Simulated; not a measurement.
Runs of the program on Te2Au. The structure is monoclinic, space group C2/m (No. 12). The conventional cell has a = 7.195 Å, b = 4.415 Å, c = 5.070 Å, α = 90.00°, β = 90.04°, γ = 90.00°. Around Au (site symmetry 2/m) lie 6 Te at 2.67 to 2.98 Å. Around Te (site symmetry m) lie 3 Au at 2.67 to 2.98 Å.

```csv
task,level,cell,k mesh,gap on the mesh (eV),pressure (GPa),relaxed volume (Å³/atom),largest force (eV/Å)
phonons,LDA,as given,5 × 5 × 4,none,-,-,-
relaxation of cell and atoms,BLYP+D3(BJ),relaxed,7 × 7 × 5,none,0.0,25.98,-
relaxation of cell and atoms,revPBE+D4,relaxed,7 × 7 × 5,-,0.0,25.21,-
relaxation of cell and atoms,BLYP+D4,relaxed,7 × 7 × 5,-,0.0,(a),0.01
relaxation of cell and atoms,revPBE+D3(BJ),relaxed,7 × 7 × 5,none,0.0,24.98,0.01
```

Alike in all rows: potentials or basis built-in PAW; no spin polarisation; cutoff (eV) 420; smearing fermi-dirac 0.05 eV.

Estimate the missing entries.

(a) 26.42.

Caveats: the PAW data sets come from PBE, with cores solved anew for the run's functional, which leaves a small shift of forces and pressure; the plane-wave basis is chosen anew once the cell has moved, so the energies of steps on either side of that aren't comparable (some runs); pairwise dispersion overbinds metals, which lowers pressure and volume (some runs); some modes are imaginary (some runs).

A k mesh can miss the band edges, and the runs leave out spin-orbit coupling on Au, Te.

A gap of «none» marks a metal or a gap under the smearing width.

Runs at the PBE level aren't shown here.

Wall time of the runs: LDA phonon run, 22 s; revPBE+D4 cell relaxation (3 atoms), 24 s; revPBE+D3(BJ) cell relaxation (3 atoms), 27 s; BLYP+D4 cell relaxation (3 atoms), 29 s; BLYP+D3(BJ) cell relaxation (3 atoms), 34 s. They ran on 2 threads of Intel Xeon Platinum 8488C (Sapphire Rapids). The times give a sense of scale, and aren't a controlled comparison. The hosts were shared, so the times are rough. The program was a development build.
